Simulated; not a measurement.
## Si under changes of volume

One of the cells (14.668 Å³/atom); the others are scaled copies at fixed shape and fractional positions:

```xyz
1
Lattice="2.6205 0.0000 0.0000 -1.3103 2.2695 0.0000 0.0000 0.0000 2.4664" Properties=species:S:1:pos:R:3 pbc="T T T"
Si    0.0000    0.0000    0.0000
```

This isn't the form of Si at room conditions, which is diamond.

- Program: an electronic-structure code
- Functional: LDA
- Potentials or basis: built-in PAW
- Cutoff: 420 eV (not typed: the program's choice for these potentials)
- k mesh: 12 × 12 × 11
- Occupations: fermi-dirac, width 0.05 eV
- Spin: no spin polarisation

| volume (Å³/atom) | energy over the lowest point (meV/atom) | pressure (GPa) |
| --- | --- | --- |
| 13.788 | ? | ? |
| 14.081 | 5.16 | 4.1 |
| 14.375 | 0.26 | 1.4 |
| 14.668 | 0.00 | -1.0 |
| 14.961 | 3.92 | -3.2 |
| 15.255 | 11.52 | -5.1 |
| 15.548 | 22.41 | -6.8 |

Q: What does the run at 13.788 Å³/atom give?

A: Energy over the lowest point 15.28 meV/atom; pressure 7.0 GPa.

Worked out: A Birch-Murnaghan fit of order 3 (a polynomial in V^(-2/3)) to the other rows has its minimum at 14.54 Å³/atom with B0 = V·E''(V) = 118 GPa and B' = 4.7 at fixed shape and positions, which overstates the stiffness. It gives 15.27 meV/atom at 13.788 Å³/atom, against the run's 15.28, and -dE/dV = 7.1 GPa, against 7.0.

Energies are extrapolated to zero smearing.

Caveats: the PAW data sets come from PBE, with cores solved anew for the run's functional, which leaves a small shift of forces and pressure.

Time and hardware: 7 timed runs behind this (LDA single point) took 0.64 to 1 s of wall time each (median 0.71 s), on 2 threads of Intel Xeon Platinum 8259CL (Skylake/Cascade Lake). Launch command: `dft run input.yaml --threads 2 --pin off --max-ram 5632MiB --backend cpu --events-out ev --progress --plain --runs-dir out`. The hosts were shared, so the times are rough. The program was a development build.
